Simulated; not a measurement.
# TiNi (P2_1/m): further runs

The runs below take TiNi through single point, with PBEsol.

All numbers are computed with an electronic-structure code; they aren't measurements. Logs are shortened: lines on timing, memory, paths and dates and some standing lists are left out, and cuts for length are marked.

## (1) The structure

Symmetry: P2_1/m, No. 11, monoclinic system. Conventional cell: a = 2.884 Å, b = 4.106 Å, c = 4.667 Å, α = 90.00°, β = 97.94°, γ = 90.00°. Ni (site symmetry m) is surrounded by 7 Ti at 2.51 to 2.62 Å and 4 Ni at 2.61 to 2.88 Å. Ti (site symmetry m) has 7 Ni at 2.51 to 2.62 Å and 2 Ti at 2.88 Å as nearest neighbours.

## (2) Single point, PBEsol, collinear spin, program default start

Input file input.yaml:

```yaml
crystal:
  lattice:
    - [2.8837, 0.0, 0.0]
    - [0.0, 4.1062, 0.0]
    - [-0.6445746915, 0.0, 4.6226773873]
  atoms:
    - { symbol: Ni, position: [0.0387, 0.75, 0.1748] }
    - { symbol: Ni, position: [0.9613, 0.25, 0.8252] }
    - { symbol: Ti, position: [0.5887, 0.25, 0.2816] }
    - { symbol: Ti, position: [0.4113, 0.75, 0.7184] }
hamiltonian:
  xc: pbesol
  pseudopotentials: { kind: paw }
magnetization:
  spin_polarized: true
  initial_magnetization: 0.0
  spin_locking: { lock_magnetization: hard }
kpoints:
  mp_grid: { grid: [8, 6, 5] }
scf:
  occupations: { method: fermi_dirac, width: 0.05 }
  lower_state_search: "off"
output:
  forces: true
  stress: true
  eigenvalues: true
```

Potentials or basis: built-in PAW.

On the command line:

```console
$ dft run input.yaml --threads 2 --pin off --max-ram 5632MiB --backend cpu --events-out ev --progress --plain --runs-dir out
```

Output:

```text
Warning: output.stress: scf.convergence.dr2_threshold = 1e-7 eV (the SCF's general default) is looser than the 4e-10 eV advised for a printed stress (1e-10 eV for each atom of the cell: 4). What an SCF threshold leaves in a stress goes as its square root, and in the free energy as the threshold itself, and one threshold admits the most on a small cell: of the crystals measured, under no hybrid functional and no lock of the moments, on runs that ended without the residual-converged pass, on stresses that held no estimate of that error, the worst erred by over 100 MPa in a component at 1e-7 eV an atom and by under 5 at 1e-10. Set scf.convergence.dr2_threshold to 4e-10 eV or tighter. The threshold is an SCF's pass mark: one that does not reach it within its budget of iterations ends unconverged, or closes short of it on a stop that the run arms, and scf.convergence.dr2_threshold's page says what that costs each kind of run
Warning: RAYON_NUM_THREADS=2 ignored (pool sized by the plan → 2); use --threads N
Engine: dft, x86_64-unknown-linux-gnu
Pseudopotentials: kind: paw
Pseudopotential: Ni, paw, valence charge 18, recommended cutoff 420 eV (normal), Ni.paw
Pseudopotential: Ti, paw, valence charge 12, recommended cutoff 420 eV (normal), Ti.paw
Functional definition: PBEsol
  exchange = pbesol_x
  correlation = pbesol_c
Crystal: 4 atoms, lattice volume = 54.737 Å³
Basis set: ecut = 420 eV, 1059 PW (Γ), exchange–correlation on 40×60×64 points (8 copies of the dense FFT grid, shifted against one another)
Bands: 36, of which v1, the nominal top of the filled ones, is band 30 counted from 1 (29 counted from 0)
Symmetry: 4 space group operations
Space group: P21/m (ITA 11), of the structure as read, at distance tolerance 3.8e-5 Å
k-points: 84 of 240
Non-local potential: Ni, projectors of the file, l = 0: 3, l = 1: 2, l = 2: 3, l = 3: 1
Non-local potential: Ti, projectors of the file, l = 0: 3, l = 1: 2, l = 2: 3, l = 3: 1
PAW form: soft (Blöchl's): semilocal exchange-correlation on the pseudo side does not see the compensation charge
PAW frozen core: Ni, regenerated for the run's functional, and the local potential with it (the file was generated under x = pbe(κ = 0.804, μ = 0.2195149727645171), c = pbe(β = 0.06672455060314922))
PAW frozen core: Ti, regenerated for the run's functional, and the local potential with it (the file was generated under x = pbe(κ = 0.804, μ = 0.2195149727645171), c = pbe(β = 0.06672455060314922))
PAW one-centre angular grid: Ni, 590 points (default); XC on 64 Gauss nodes
PAW one-centre angular grid: Ti, 590 points (default); XC on 64 Gauss nodes
Initial density: superposition of atomic densities (chi_scale 0.1, normalization cell, long waves kept (reshape's long-wave potential 0.00 eV rms))
Initial wavefunctions: pseudopotential atomic-orbital guess
Functional: x = pbesol(κ = 0.804, μ = 0.12345679012345678), c = pbesol(β = 0.046)
SCF iter   1: F=—  HF=-16559.992951 eV  |F-HF|=—  |Δ(HF+E_count)|=         —  Δρ=3.51e-2 (↑3.51e-2 ↓3.51e-2)  dr2=2.23e0  dr2_m=0.00e0  M=0.000 μB ∫|m|=0.000 μB  β_m=0.30  ethr=3.10e-3  ⟨swp⟩=3.7  Hψ=9223  notcnv=0
preconditioner: auto → Kerker (q_TF=auto, 2.770 Å⁻¹)  [metal: Δε(μ)=0.053 eV  Ē_g=4.050 eV  σ=0.050 eV  W_gap=0.24  n_scr=20 (ndim 8)  ℏωp=26.6 eV  f_vac=0.000  D(μ)=1.89/eV (n_scr^D=12)]
spin=Collinear: Kerker preconditioning applied to the charge; magnetization (m = ρ↑ − ρ↓) channel mixes plain (no charge-response kernel on spin).
SCF iter   2: F=—  HF=-16559.580821 eV  |F-HF|=—  |Δ(HF+E_count)|=   4.12e-1  Δρ=2.28e-2 (↑2.28e-2 ↓2.28e-2)  dr2=1.57e0  dr2_m=0.00e0  M=0.000 μB ∫|m|=0.000 μB  β_m=0.37  ethr=3.10e-3  ⟨swp⟩=2.0  Hψ=5029  notcnv=0
SCF iter   3: F=—  HF=-16559.462719 eV  |F-HF|=—  |Δ(HF+E_count)|=   1.18e-1  Δρ=2.17e-2 (↑2.17e-2 ↓2.17e-2)  dr2=6.42e-1  dr2_m=0.00e0  M=0.000 μB ∫|m|=0.000 μB  β_m=0.35  ethr=2.62e-3  ⟨swp⟩=2.5  Hψ=4306  notcnv=0
[... 16 lines left out ...]
Free energy (F): -16559.372963 eV
Harris-Foulkes:  -16559.372963 eV  (|F-HF|=5.75e-8)
Internal energy: -16559.347452 eV  (E = F + TS)
E sigma→0 (E₀):  -16559.360208 eV
Entropy (-TS):   -0.025511 eV (-6.378 meV/atom)
Fermi energy:    15.747602 (↑ 15.747602, ↓ 15.747602) eV
--- Per-component energies (eV) ---
  E_band       = -928.886896
  E_kinetic    = 1111.264732
  E_local      = -9481.767854  (includes V_loc(G=0)·N_el)
  E_nonlocal   = 1283.431434
  E_hartree    = 4000.870940
  E_xc         = -364.165688
  E_vxc        = -464.060517  (∫ρ·V_xc dr)
  E_paw        = -5229.840482  (= ΣΔE_a)
  E_vpaw       = -1379.512461  (= ΣTr[D̂ρ^β])
  E_aug_tail   = 0.001185  (compensation charges beyond the density's cutoff)
  E_ewald      = -7879.815065
  E_core_change = 0.673346  (= ΣΔE_core)
  E_smearing   = -0.025511  (= −TS)
  E_closure    = 0.000000  (closes the sum)
  Σ components = -16559.372963   (vs F -16559.372963, Δ=0.00e0)
--- Forces (eV/Å), atoms counted from 1 ---
  atom   1  Ni     0.06162787     0.00000000    -0.12421266
  atom   2  Ni    -0.06162787     0.00000000     0.12421266
  atom   3  Ti    -0.02923094     0.00000000     0.01342449
  atom   4  Ti     0.02923094     0.00000000    -0.01342449
  max |Σ_I F_I| component: 1.04e-17 eV/Å
--- Stress (GPa, compression-positive) ---
       -5.470752       0.000000      -0.768968
        0.000000      -6.727549       0.000000
       -0.768967       0.000000      -5.475278
  P = ⅓ Tr σ = -5.8912 GPa (-58.912 kbar)
--- Band table (eV; the first three rows and the last of 168) ---
  k-point 0 ↑: bands = ["-87.4953", "-87.4894", "-48.0983", "-48.0579", "-48.0243", "-48.0032", "-47.9769", "-47.9725", "-41.0931", "-41.0511", "-17.5239", "-17.4947", "-17.3622", "-17.3129", "-17.2499", "-17.2462", "8.0644", "11.5935", "11.9535", "12.0525", "12.1685", "13.2535", "13.5643", "13.6043", "13.8328", "14.0884", "14.1959", "14.3331", "15.3052", "15.9095", "16.0297", "16.1118", "16.9247", "17.8555", "17.8757", "18.0933"]
  k-point 1 ↑: bands = ["-87.4953", "-87.4894", "-48.0982", "-48.0580", "-48.0242", "-48.0036", "-47.9770", "-47.9725", "-41.0901", "-41.0535", "-17.5142", "-17.4815", "-17.3722", "-17.3304", "-17.2531", "-17.2434", "8.3775", "11.4964", "11.9216", "12.1702", "12.1869", "13.2480", "13.3799", "13.6452", "13.8346", "14.0087", "14.0114", "14.2236", "15.1577", "15.8825", "16.0525", "16.0586", "16.5097", "17.8284", "17.8631", "18.0283"]
  k-point 2 ↑: bands = ["-87.4953", "-87.4894", "-48.0981", "-48.0581", "-48.0240", "-48.0041", "-47.9771", "-47.9725", "-41.0841", "-41.0585", "-17.4947", "-17.4488", "-17.3923", "-17.3705", "-17.2548", "-17.2419", "9.2088", "10.6428", "12.0787", "12.2754", "12.5034", "13.0799", "13.2361", "13.5830", "13.6284", "13.8404", "14.0013", "14.0840", "15.0362", "15.8920", "15.9030", "16.0969", "16.3077", "17.2139", "17.8376", "18.0239"]
  k-point 83 ↓: bands = ["-87.4910", "-87.4910", "-48.0812", "-48.0812", "-48.0106", "-48.0106", "-47.9927", "-47.9927", "-41.0258", "-41.0258", "-17.6424", "-17.6424", "-17.4667", "-17.4667", "-17.2932", "-17.2932", "11.5666", "11.5666", "12.0546", "12.0546", "13.0076", "13.0076", "13.1774", "13.1774", "14.1856", "14.1856", "15.0712", "15.0712", "15.5851", "15.5851", "16.2406", "16.2406", "16.6329", "16.6329", "18.0391", "18.0391"]
```

Run time: 15 s. Hardware: 2 threads of Intel Xeon at 2.50GHz (Skylake/Cascade Lake), shared host; peak memory 0.52 GiB.

What came out:

```
Free energy     : -16559.3730 eV
Pressure        : -5.9 GPa
Largest force   : 0.139 eV/Å
Net moment      : 0.00 μB per cell
Absolute moment : 0.00 μB per cell
```

Forces on the atoms (eV/Å):
```
Ni   0.062  0.000 -0.124
Ni  -0.062  0.000  0.124
Ti  -0.029  0.000  0.013
Ti   0.029  0.000 -0.013
```

Caveat: the total moment is fixed, so each spin has its own Fermi level; the PAW data sets come from PBE, with cores solved anew for the run's functional, which leaves a small shift of forces and pressure; the thresholds are loose for stress.

## (3) Single point, PBEsol, collinear spin, ferromagnetic start

Input file input.yaml:

```yaml
crystal:
  lattice:
    - [2.8837, 0.0, 0.0]
    - [0.0, 4.1062, 0.0]
    - [-0.6445746915, 0.0, 4.6226773873]
  atoms:
    - { symbol: Ni, position: [0.0387, 0.75, 0.1748], spin: 0.25 }
    - { symbol: Ni, position: [0.9613, 0.25, 0.8252], spin: 0.25 }
    - { symbol: Ti, position: [0.5887, 0.25, 0.2816], spin: 0.25 }
    - { symbol: Ti, position: [0.4113, 0.75, 0.7184], spin: 0.25 }
hamiltonian:
  xc: pbesol
  pseudopotentials: { kind: paw }
magnetization:
  spin_polarized: true
  initial_magnetization: 1.0
  spin_locking: { lock_magnetization: hard }
kpoints:
  mp_grid: { grid: [8, 6, 5] }
scf:
  occupations: { method: fermi_dirac, width: 0.05 }
  lower_state_search: "off"
output:
  forces: true
  stress: true
  eigenvalues: true
```

Potentials or basis: built-in PAW.

On the command line:

```console
$ dft run input.yaml --threads 2 --pin off --max-ram 5632MiB --backend cpu --events-out ev --progress --plain --runs-dir out
```

It took 37 s on 2 threads of Intel Xeon at 2.50GHz (Skylake/Cascade Lake), shared host; peak memory 0.55 GiB.

It converged, with:

```
Free energy     : -16559.2802 eV
Pressure        : -5.5 GPa
Largest force   : 0.091 eV/Å
Net moment      : 1.00 μB per cell
Absolute moment : 1.00 μB per cell
Site moments    : Ni +0.14; Ti +0.24 μB
```

Forces in eV/Å, atoms in the order of the input:
```
Ni   0.011  0.000 -0.039
Ni  -0.011  0.000  0.039
Ti  -0.048  0.000  0.077
Ti   0.048  0.000 -0.077
```

Stress tensor (GPa, compression positive):
```
-5.77  0.00 -0.57
 0.00 -5.16  0.00
-0.57  0.00 -5.68
```

Caveat: the total moment is fixed, so each spin has its own Fermi level; the PAW data sets come from PBE, with cores solved anew for the run's functional, which leaves a small shift of forces and pressure; the thresholds are loose for stress.

[end of part 1 of 2]
